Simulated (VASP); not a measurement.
Set up this calculation in VASP 6.6.1, as the native input.

| Item | Value |
| --- | --- |
| Task | single point |
| Functional | r2SCAN |
| Potentials or basis | VASP PAW PBE potentials, release 64 (Ir, Ba_sv, O) |
| Cutoff | 520 eV |
| k mesh | 5 × 5 × 5 |
| Occupations | fermi-dirac, width 0.03 eV |
| Spin | collinear spin, zero start |
| Starting moments | [0.0, 0.0, 0.0, 0.0, 0.0] μB |
| Fixed moment | 0 μB |
| Dipole correction | no |
| Further INCAR settings | ALGO = Normal; EDIFF = 1e-06; NBANDS = 30 |

BaIrO3:

```xyz
5
Lattice="4.1009 0.0000 0.0000 0.0000 4.1009 0.0000 0.0000 0.0000 4.1009" Properties=species:S:1:pos:R:3 pbc="T T T"
Ir    0.0000    0.0000    0.0000
Ba    2.0505    2.0505    2.0505
O     2.0505    0.0000    0.0000
O     0.0000    2.0505    0.0000
O     0.0000    0.0000    2.0505
```

Measurements of this composition are mostly on another form, of space group No. 12.

The input as run:

POSCAR

```
BaIrO3
1.0
    4.1009000000      0.0000000000      0.0000000000
    0.0000000000      4.1009000000      0.0000000000
    0.0000000000      0.0000000000      4.1009000000
Ir Ba O
1 1 3
Direct
    0.0000000000      0.0000000000      0.0000000000
    0.5000000000      0.5000000000      0.5000000000
    0.5000000000      0.0000000000      0.0000000000
    0.0000000000      0.5000000000      0.0000000000
    0.0000000000      0.0000000000      0.5000000000
```

INCAR.step1

```
  PREC = Accurate
  ENCUT = 520
  ISMEAR = -1
  SIGMA = 0.03
  LREAL = F
  LASPH = T
  NELM = 150
  ISPIN = 2
  MAGMOM = 0 0 0 0 0
  NUPDOWN = 0.0
  LMAXMIX = 4
  NBANDS = 30
  GGA = PE
  ALGO = Normal
  EDIFF = 1E-4
  LWAVE = T
  LCHARG = F
```

INCAR.step2

```
  PREC = Accurate
  ENCUT = 520
  EDIFF = 1E-6
  ISMEAR = -1
  SIGMA = 0.03
  LREAL = F
  LASPH = T
  NELM = 150
  ALGO = Normal
  ISIF = 2
  LWAVE = F
  LCHARG = T
  ISPIN = 2
  MAGMOM = 0 0 0 0 0
  LORBIT = 11
  NUPDOWN = 0.0
  LMAXMIX = 4
  METAGGA = R2SCAN
  LMIXTAU = T
  LELF = T
  LVHAR = T
  NBANDS = 30
  ISTART = 1
```

KPOINTS

```
Automatic mesh
0
Gamma
  5 5 5
```

Potentials or basis: VASP PAW PBE potentials, release 64 (Ir, Ba_sv, O).

Launch:

```bash
$ cat potpaw_PBE.64/Ir/POTCAR potpaw_PBE.64/Ba_sv/POTCAR potpaw_PBE.64/O/POTCAR > POTCAR
$ cp INCAR.step1 INCAR
$ mpirun -np 1 vasp_std > vasp.out
$ cp INCAR.step2 INCAR
$ mpirun -np 1 vasp_std > vasp.out
```

It gave:

```yaml
Pressure: -5.8 GPa
Net_moment: 0.00 μB per cell
Valence_electrons_inside_the_program's_atomic_spheres: Ir 7.93; Ba 7.91; O 5.01
```

Caveat: the PAW data sets were made with another functional, which shifts forces and pressure a little; the total moment is fixed, so each spin has its own Fermi level.

Run time: 110 s on 1 thread of Intel(R) Xeon(R) Platinum 8559C (Emerald Rapids), on a shared host, peak memory 0.21 GiB.
